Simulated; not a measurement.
NaAu₂ (Fd-3m): electronic heat capacity and spin susceptibility from the density of states

These are results of an electronic-structure code, DFT PBE, scalar-relativistic, plane waves, PAW, not measurements.

Cutoff 420 eV; k points 8×8×8 on the computed 6-atom cell (Γ-centred); Gaussian smearing, width 0.10 eV; no spin polarisation.

Relaxed cell: Fd-3m, a = 7.940 Å, b = 7.940 Å, c = 7.940 Å, α = 90.00°, β = 90.00°, γ = 90.00°, 6 atoms in the primitive cell. Whether it is the stable form of this composition wasn't checked.

The density of states at the Fermi level is 1.598 states/eV in the cell of 6 atoms (2 formula units; both spins, tetrahedra on a 12×12×12 mesh).

Question: What Sommerfeld coefficient and Pauli susceptibility does this give?

Answer: Per formula unit N(E_F) = 0.799 states/eV. γ = (π²/3) k_B² N(E_F) N_A = 2.357 mJ/(mol K²) per state/eV, so γ = 1.9 mJ/(mol K²), a mole of formula units. χ_P = μ_B² N(E_F) N_A = 3.23×10⁻⁵ emu/mol per state/eV gives 2.6×10⁻⁵ emu/mol. This is the bare band result: a measured γ of the same phase is as a rule larger by a factor 1 + λ from phonons and spin fluctuations, the spin part of χ is larger by the Stoner factor, and a measured χ also holds orbital and core terms. N(E_F) at one energy is sensitive to the mesh where the density of states has sharp peaks.

Spin-orbit coupling is left out, which matters for the bands of heavy elements.

Cost: 1 run of about 1.1 core-minutes, on Arm Neoverse V2 (shared hosts).